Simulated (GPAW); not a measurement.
# TiS2 (P-3m1) in GPAW: a series of runs, part 2 of 2

GPAW 26.7.0. The steps go on from the part before.

### 3 Band structure, revPBE

run.py reads:

```python
from ase.dft.bandgap import bandgap
from ase.io import read, write
from ase.units import GPa
from gpaw import GPAW, PW

atoms = read('TiS2.xyz')

calc = GPAW(mode=PW(600),
            xc='revPBE',
            kpts={'size': (9, 9, 5), 'gamma': True},
            occupations={'name': 'fermi-dirac', 'width': 0.05},
            nbands=24,
            convergence={'density': 1e-05, 'energy': 1e-05},
            maxiter=150,
            txt='gpaw.txt')
atoms.calc = calc
energy = atoms.get_potential_energy()
forces = atoms.get_forces()
stress = atoms.get_stress()
calc.write('gs.gpw')
write('result.traj', atoms)
print(f'Energy: {energy:.6f} eV')
print('Forces (eV/A):')
print(forces.round(4))
print('Stress (GPa):', (stress / GPa).round(3))
print('Fermi level:', round(calc.get_fermi_level(), 4), 'eV')
print(f'Gap: {bandgap(calc)[0]:.4f} eV, direct: {bandgap(calc, direct=True)[0]:.4f} eV')

path = atoms.cell.bandpath('GMKGALHA,LM,KH', npoints=100, eps=1e-4)
bs_calc = calc.fixed_density(kpts=path, symmetry='off', nbands=37,
                             convergence={'bands': 'CBM+6.0', 'eigenstates': 1e-6}, txt='bands.txt')
bs = bs_calc.band_structure()
bs.write('bs.json')
print(f'Gap on the path: {bandgap(bs_calc)[0]:.4f} eV')
```

TiS2.xyz reads:

```xyz
3
Lattice="3.4120000000 0.0000000000 0.0000000000 -1.7060000000 2.9548786777 0.0000000000 0.0000000000 0.0000000000 5.6950000000" Properties=species:S:1:pos:R:3 pbc="T T T"
Ti     0.0000000000      0.0000000000      0.0000000000
S      1.7060000002      0.9849595591      4.2712500000
S     -0.0000000002      1.9699191186      1.4237500000
```

Potentials or basis: the program's PAW data sets (release 1.2.1) made for this functional, pw.

Run with:

```
$ OMP_NUM_THREADS=1 python run.py
```

gpaw.txt:

```text
__  _  _
 | _ |_)|_||  |
 |__||  | ||/\| - 26.7.0

Input parameters:
  mode=PW(ecut=600.0),
  convergence={'density': 1e-05, 'energy': 1e-05},
  kpts=MonkhorstPack(size=(9, 9, 5), gamma=True),
  maxiter=150,
  nbands=24,
  occupations=Occupations(name='fermi-dirac', width=0.05),
  xc=XC(name='revPBE')

Diagonalizing LCAO Hamiltonian
Converting LCAO to pw mode

            S

         S

       Ti

Atoms  # Å, Bohr magnetons
|   | symbol |         x |        y |        z |    initial magnetic moments |
|---|--------|-----------|----------|----------|-----------------------------|
| 0 |     Ti |  0.000000 | 0.000000 | 0.000000 | ( 0.0000,  0.0000,  0.0000) |
| 1 |      S |  1.706000 | 0.984960 | 4.271250 | ( 0.0000,  0.0000,  0.0000) |
| 2 |      S | -0.000000 | 1.969919 | 1.423750 | ( 0.0000,  0.0000,  0.0000) |

Unit cell  # Å
| periodic |         x |        y |        z |  lengths |     angles |
|----------|-----------|----------|----------|----------|------------|
|      yes |  3.412000 | 0.000000 | 0.000000 | 3.412000 |  90.000000 |
|      yes | -1.706000 | 2.954879 | 0.000000 | 3.412000 |  90.000000 |
|      yes |  0.000000 | 0.000000 | 5.695000 | 5.695000 | 120.000000 |

Number of symmetries: 12
Symmetry operations  # r_c * U_cc + t_c -> r_c
|    | kind |            matrix            |
|----|------|------------------------------|
|  0 |  σ   |  1, 1, 0,  0,-1, 0,  0, 0, 1 |
|  1 |  S6  |  1, 1, 0, -1, 0, 0,  0, 0,-1 |
|  2 |  E   |  1, 0, 0,  0, 1, 0,  0, 0, 1 |
|  3 |  C2  |  1, 0, 0, -1,-1, 0,  0, 0,-1 |
|  4 |  C2  |  0, 1, 0,  1, 0, 0,  0, 0,-1 |
|  5 |  C3  |  0, 1, 0, -1,-1, 0,  0, 0, 1 |
|  6 |  S6  |  0,-1, 0,  1, 1, 0,  0, 0,-1 |
|  7 |  σ   |  0,-1, 0, -1, 0, 0,  0, 0, 1 |
|  8 |  σ   | -1, 0, 0,  1, 1, 0,  0, 0, 1 |
|  9 |  i   | -1, 0, 0,  0,-1, 0,  0, 0,-1 |
| 10 |  C3  | -1,-1, 0,  1, 0, 0,  0, 0, 1 |
| 11 |  C2  | -1,-1, 0,  0, 1, 0,  0, 0,-1 |

BZ-sampling:
  Number of BZ points: 405
  Number of IBZ points: 50

  Monkhorst-Pack size: [9, 9, 5]
  Monkhorst-Pack shift: [0, 0, 0]

K-points  # in reciprocal-cell coordinates
|     |                                coordinates |     weight |
|-----|--------------------------------------------|------------|
|   0 | (  0.00000000,   0.00000000,   0.00000000) | 0.00246914 |
|   1 | (  0.00000000,   0.00000000,   0.20000000) | 0.00493827 |
|   2 | (  0.00000000,   0.00000000,   0.40000000) | 0.00493827 |
|   3 | (  0.11111111,   0.00000000,  -0.40000000) | 0.01481481 |
|   4 | (  0.11111111,   0.00000000,  -0.20000000) | 0.01481481 |
|   5 | (  0.11111111,   0.00000000,   0.00000000) | 0.01481481 |
|   6 | (  0.11111111,   0.00000000,   0.20000000) | 0.01481481 |
|   7 | (  0.11111111,   0.00000000,   0.40000000) | 0.01481481 |
|   8 | (  0.22222222,  -0.11111111,   0.00000000) | 0.01481481 |
|   9 | (  0.22222222,  -0.11111111,   0.20000000) | 0.02962963 |
| ... |                                            |            |
|  49 | (  0.44444444,   0.44444444,   0.40000000) | 0.02962963 |

Plane wave coefficients: 1943
Cutoff: 600.0 eV

Spin-components: 1 (collinear spins)
Bands:           24
Projectors:      16
Spin-degeneracy: 2
Datatype:        complex128

Parallelization:
  kpt:    1
  domain: 1
  band:   1

Density:
  Valence electrons: 24.0
  Components: 1
  Grid points: [20 20 35]
  Charge: 0.0  # |e|

Potential:
  Grid points: [20 20 35]

species:
  Ti:
    name:    Titanium
    Z:       22.0
    valence: 12
    core:    10
    charge:  0.0  # [|e|]
    compensation charges:
      type: gauss
      rc: 0.38  # [Å]
      lmax: 2
    cutoffs:
      filter: 2.23  # [Å]
      core: 1.02  # [Å]
    projectors
    | kind |    occ | energy [eV] | rcut [Å] |
    |------|--------|-------------|----------|
    |   3s |  2.000 |     -62.686 |    1.270 |
    |   4s |  2.000 |      -4.427 |    1.270 |
    |   3p |  6.000 |     -38.877 |    1.058 |
    |   4p |  0.000 |      -1.455 |    1.058 |
    |   3d |  2.000 |      -4.209 |    1.058 |
    |    d |        |      23.002 |    1.058 |

    Using partial waves for Ti as LCAO basis

  S:
    name:    Sulfur
    Z:       16.0
    valence: 6
    core:    10
    charge:  0.0  # [|e|]
    compensation charges:
      type: gauss
      rc: 0.24  # [Å]
      lmax: 2
    cutoffs:
      filter: 1.77  # [Å]
      core: 1.66  # [Å]
    projectors
    | kind |    occ | energy [eV] | rcut [Å] |
    |------|--------|-------------|----------|
    |   3s |  2.000 |     -17.230 |    0.974 |
    |   3p |  4.000 |      -6.978 |    0.979 |
    |    s |        |       9.981 |    0.974 |
    |    p |        |      20.234 |    0.979 |
    |    d |        |       0.000 |    0.900 |

    Using partial waves for S as LCAO basis

Reference energy: -44948.244519  # eV

eigensolver:
  PPCG
  Converge bands: occupied
  niter=2

density mixing:
  MSR1-Mixer
  Pratt-step length: 0.05
  Maximum mixing coefficient: 0.75
  Old densities: 10
  SVD Regularization: 0.005
  Good broyden scale: 1.0
  Trust region scale: 1.0
  Backstep threshold: 4.0
  History deletion threshold: 6.0
  Fourier metric: weight=20.0, sigma=0.015

occupation numbers:
  Fermi-Dirac:
    width: 0.0500  # eV

poisson solver:
  ecut: 4800.0  # eV

xc functional:
  name: revPBE with 2 nearest neighbor stencil

convergence criteria:
- Maximum integral of absolute [dens]ity change: 1e-05 electrons / valence electron
- Maximum [total energy] change in last 3 cyles: 1e-05 eV / valence electron
- Maximum integral of absolute [eigenst]ate change: 4e-08 eV^2 / valence electron
maximum number of iterations: 150

SCF iterations
|iter     | |      energy | eigst |  dens |
|---------|-|-------------|-------|-------|
|iter:   1| |  -18.563427 | +0.09 |       |
|iter:   2| |  -18.293725 | -2.00 | -1.04 |
|iter:   3| |  -17.737207 | -1.51 | -1.10 |
|iter:   4| |  -17.750826 | -2.88 | -1.55 |
|iter:   5| |  -17.767126 | -3.16 | -1.78 |
|iter:   6| |  -17.759309 | -3.52 | -2.01 |
|iter:   7| |  -17.758864 | -4.85 | -2.70 |
|iter:   8| |  -17.758888 | -6.00 | -3.43 |
|iter:   9| |  -17.758885c| -7.42c| -4.08 |
|iter:  10| |  -17.758886c| -7.52c| -4.77 |
|iter:  11| |  -17.758886c| -8.06c| -5.42c|

Converged in 11 steps
Energy contributions relative to reference atoms: (reference = -44948.244519)

Energy contributions:
  Kinetic:          20.685509
  Coulomb:         -23.193252
  Zero:              0.283700
  External:          0.000000
  Xc:              -15.532531
  Entropy:          -0.004626
  Spinorbit:         0.000000
  ----------------------------
  Free energy:     -17.761199
  Extrapolated:    -17.758886

dipole moment: (-5.453890, -9.446415, -18.206274)  # |e|*Ang

Fermi level: 5.939
Eigenvalues  # (at kpt = [0.000, 0.000, 0.000])
| band index |      eig [eV] | occ [0-2] |
|------------|---------------|-----------|
|          0 |       -51.838 |     2.000 |
|        ... |               |           |
|          2 |       -27.975 |     2.000 |
|          3 |       -27.975 |     2.000 |
|          4 |        -7.824 |     2.000 |
|          5 |        -6.155 |     2.000 |
|          6 |         0.626 |     2.000 |
|          7 |         3.159 |     2.000 |
[... 8 lines left out ...]
|         16 |         9.364 |     0.000 |
|         17 |        12.034 |     0.000 |
|        ... |               |           |
|         23 |        18.332 |     0.000 |

No gap
No difference between direct/indirect transitions

Forces  # eV/Ang
|        x |        y |        z |
|----------|----------|----------|
| -0.00000 |  0.00000 |  0.00000 |  # Ti   0
|  0.00000 |  0.00000 |  0.04513 |  # S    1
|  0.00000 | -0.00000 | -0.04513 |  # S    2

Stress tensor  # eV/Ang^3
|         x |         y |         z |
|-----------|-----------|-----------|
| -0.013200 |  0.000000 |  0.000000 |
|  0.000000 | -0.013200 |  0.000000 |
|  0.000000 |  0.000000 | -0.019214 |

# Writing to gs.gpw (mode='')
```

Wall time 89 s (1 thread of Arm Neoverse V1, shared host); peak memory 0.38 GiB.

What came out:

| Quantity | Value |
| --- | --- |
| Free energy | -17.7612 eV |
| Pressure | 2.4 GPa |
| Largest force | 0.045 eV/Å |
| Band gap along the path | none (metal or under the smearing width) |

Forces in eV/Å, atoms in the order of the input:
```
Ti   0.000  0.000  0.000
S    0.000  0.000  0.045
S    0.000  0.000 -0.045
```

Stress tensor (GPa, compression positive):
```
2.11 0.00 0.00
0.00 2.11 0.00
0.00 0.00 3.08
```

Levels at the corners of the path, in eV from the Fermi level:
```csv
point,band 8,band 9,band 10,band 11,band 12,band 13,band 14,band 15,band 16,band 17
Γ,-2.78,-2.78,-0.05,0.05,0.05,0.50,0.50,0.92,3.42,3.42
M,-3.72,-2.90,-2.64,-2.64,-1.60,0.23,1.52,1.93,3.68,3.79
K,-4.09,-4.09,-2.64,-2.64,-2.35,1.16,1.78,1.78,2.95,2.95
Γ,-2.78,-2.78,-0.05,0.05,0.05,0.50,0.50,0.92,3.42,3.42
A,-2.74,-2.74,-2.42,-0.13,-0.13,0.48,0.48,1.50,3.72,3.72
L,-4.47,-2.82,-2.81,-1.28,-1.27,-0.03,1.52,1.89,3.33,4.22
H,-4.38,-3.82,-3.02,-2.21,-2.21,1.18,1.47,1.47,3.61,3.61
A,-2.74,-2.74,-2.42,-0.13,-0.13,0.48,0.48,1.50,3.72,3.72
L,-4.47,-2.82,-2.81,-1.28,-1.27,-0.03,1.52,1.89,3.33,4.22
M,-3.72,-2.90,-2.64,-2.64,-1.60,0.23,1.52,1.93,3.68,3.79
K,-4.09,-4.09,-2.64,-2.64,-2.35,1.16,1.78,1.78,2.95,2.95
H,-4.38,-3.82,-3.02,-2.21,-2.21,1.18,1.47,1.47,3.61,3.61
```
